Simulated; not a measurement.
A relaxation computed with an electronic-structure code, from input to last step.

```yaml
crystal:
  lattice:
    - [1.5759582309, -2.3079801555, 0.0]
    - [1.5759582309, 2.3079801555, 0.0]
    - [0.0, 0.0, 4.2555818245]
  atoms:
    - { symbol: Ti, position: [0.5, 0.5, 0.5] }
    - { symbol: Mo, position: [0.0, 0.0, 0.0] }
basis:
  ecutwfc: 420
kpoints:
  mp_grid: { grid: [16, 16, 10] }
hamiltonian:
  xc: pbe
scf:
  occupations: { method: gaussian, width: 0.1 }
output:
  forces: true
  stress: true
  eigenvalues: true
relax:
  adjacent_minimum: "off"
  f_tol: 0.01
  max_steps: 30
  cell: { stress_tol: 0.1, fix: [volume] }
```

```bash
dft run input.yaml --threads 1 --pin off --max-ram 2560MiB --backend cpu --events-out ev --progress --plain --runs-dir out
```

Method: DFT PBE, scalar-relativistic, plane waves, PAW.

The volume is held at 0.97 times that of the relaxed cell.

Of 3 frames 3 are shown, positions in Å and forces in eV/Å; the SCF threshold varies from step to step. Steps run on the plane waves of an earlier cell, with a Pulay correction in the pressure. The basis is chosen afresh for the last frame, the zero of the energies, and at times for earlier ones too; energy and pressure step there, also at an unchanged geometry.

```xyz
2
Lattice="1.5760 -2.3080 0.0000 1.5760 2.3080 0.0000 0.0000 0.0000 4.2556" Properties=species:S:1:pos:R:3:forces:R:3 pbc="T T T" step=1 free_energy_over_end_meV_per_atom=0.00 pressure_GPa=5.68
Ti    1.5760    0.0000    2.1278    0.0000    0.0000    0.0000
Mo    0.0000    0.0000    0.0000    0.0000    0.0000    0.0000
2
Lattice="1.5744 -2.3097 0.0000 1.5744 2.3097 0.0000 0.0000 0.0000 4.2564" Properties=species:S:1:pos:R:3:forces:R:3 pbc="T T T" step=2 free_energy_over_end_meV_per_atom=0.00 pressure_GPa=5.68
Ti    1.5744    0.0000    2.1282    0.0000    0.0000    0.0000
Mo    0.0000    0.0000    0.0000    0.0000    0.0000    0.0000
2
Lattice="1.5744 -2.3097 0.0000 1.5744 2.3097 0.0000 0.0000 0.0000 4.2564" Properties=species:S:1:pos:R:3:forces:R:3 pbc="T T T" step=3 free_energy_over_end_meV_per_atom=0.00 pressure_GPa=5.68
Ti    1.5744    0.0000    2.1282    0.0000    0.0000    0.0000
Mo    0.0000    0.0000    0.0000    0.0000    0.0000    0.0000
```

The run took 32 s on 1 thread of Arm Neoverse V2, with other jobs on the host, peak memory 0.5 GiB.